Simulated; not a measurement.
**AlBW: frozen-core PAW against all-electron methods**

```yaml
crystal:
  lattice:
    - [1.60080, -6.95295, 0.00000]
    - [1.60080, 6.95295, 0.00000]
    - [0.00000, 0.00000, 3.10200]
  atoms:
    - { symbol: Al, position: [0.69942, 0.30058, 0.25000] }
    - { symbol: Al, position: [0.30058, 0.69942, 0.75000] }
    - { symbol: B, position: [0.53550, 0.46450, 0.25000] }
    - { symbol: B, position: [0.46450, 0.53550, 0.75000] }
    - { symbol: W, position: [0.08998, 0.91002, 0.75000] }
    - { symbol: W, position: [0.91002, 0.08998, 0.25000] }
```

Atoms are numbered in the order listed.

The cell is COD entry 4343329, as deposited and not checked against the literature; nothing was relaxed.

Spin–orbit coupling is left out, though it moves levels of the heavy atoms by tenths of an eV or more.

Methods: DFT, PBE, PAW with the program's default frozen-core files, scalar-relativistic; DFT, PBE, all-electron PAW with datasets made for the crystal, scalar-relativistic; DFT, PBE, all-electron LAPW, scalar-relativistic.

For PAW: a Γ-centred 9×9×9 k mesh, Fermi–Dirac smearing of 0.05 eV, cutoff 420 eV, no spin polarisation. The crystal-made all-electron datasets (AE datasets) take a cutoff of 320 eV at this cell. LAPW targets a basis error of 1 meV/atom. The runs share mesh, smearing and spin set-up. Plane-wave (PAW) pressures include the program's estimate of the Pulay term.

Stress and pressure are positive in compression.

Levels count from the Fermi level.

```
                       quantity     PAW  AE datasets    LAPW
                 pressure (GPa)    4.61         4.57    4.56
                stress xx (GPa)    4.53         4.51    4.51
                stress yy (GPa)    5.08         4.99    4.99
                stress zz (GPa)    4.23         4.20    4.20
         force on Al1, y (eV/Å)  -0.207       -0.207  -0.206
          force on B3, y (eV/Å)   0.298        0.297   0.297
          force on W5, y (eV/Å)  -0.156       -0.164  -0.164
highest filled level at C0 (eV)  -1.150       -1.151  -1.151
  lowest empty level at C0 (eV)   1.087        1.089   1.089
 highest filled level at T (eV)  -0.258       -0.258  -0.258
   lowest empty level at T (eV)   0.184        0.186   0.186
 highest filled level at Y (eV)  -2.569       -2.568  -2.568
   lowest empty level at Y (eV)   0.108        0.108   0.108
```

PAW's pressure differs from the LAPW value by +0.05 GPa.

Timing: 3 timed runs behind this (inputs of 6 atoms) took 1.7 to 2.3 min of wall time each, on 2 threads of Intel Xeon Platinum 8259CL (Skylake/Cascade Lake). Launch command: `dft run input.yaml --threads 2 --pin off --max-ram 6144MiB --backend cpu --events-out ev --progress --plain --runs-dir out`. The hosts were shared with other jobs. The program was a development build.
